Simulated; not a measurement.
This WN2 structure is the end of a relaxation. It was relaxed at this level from a cell as deposited in COD.

Theory: DFT PBE, scalar-relativistic, plane waves, PAW. Cutoff 420 eV, Γ-centred mesh, Gaussian smearing, no spin polarisation.

```
W N
1.0
     1.50890    0.87116    5.69828
    -1.50890    0.87116    5.69828
     0.00000   -1.74233    5.69828
W N
1 2
Cartesian
  0.0000 0.0000 0.0000
  0.0000 0.0000 4.6586
  0.0000 0.0000 12.4363
```

Energies over the elements count from the elements' standard structures at the same level (N₂ as a molecule), with no fitted energy shifts.

(1) Find its symmetry and describe it.

(2) What is its formation energy per atom?

(3) Is it a metal?

## Answers

(1) R-3m (No. 166), the cadmium chloride type. Conventional cell: a = 3.018 Å, c = 17.095 Å. W has 6 N at 2.03 Å; N has 3 W at 2.03 Å.

(2) +0.137 eV/atom. It can't be a ground state, since the elements alone are lower.

(3) No, the gap on the 12×12×12 mesh is 0.32 eV.

The last run used a 12×12×12 mesh for its 3-atom cell and Gaussian smearing of 0.02 eV. No dispersion correction is applied, so the spacing and binding between layers, chains or molecules are poorly described. Spin–orbit coupling, which can matter for W, is left out. Kohn–Sham gaps at this level usually fall short of measured ones. Small gaps are read on the mesh alone, and bands can cross between its points. A structure relaxed within its symmetry needn't be a true minimum. Another cell of WN2 relaxed alike, in P-6m2 (a Materials Project cell), lies 0.39 eV/atom lower, so this cell isn't the stable form at this level.

Wall time of the runs with 3 atoms in the input, where recorded: PBE single point (2 runs), 2.8 to 9.8 s each; PBE cell relaxation (3 runs), 55 s to 3.5 min each. They ran on one thread of Intel Xeon at 2.5 GHz (Skylake/Cascade Lake). Launch command: `dft run input.yaml --threads 1 --pin off --max-ram 2560MiB --backend cpu --events-out ev --progress --plain --runs-dir out`. Each time covers all that its run computed. The hosts were shared, and the program was a development build.
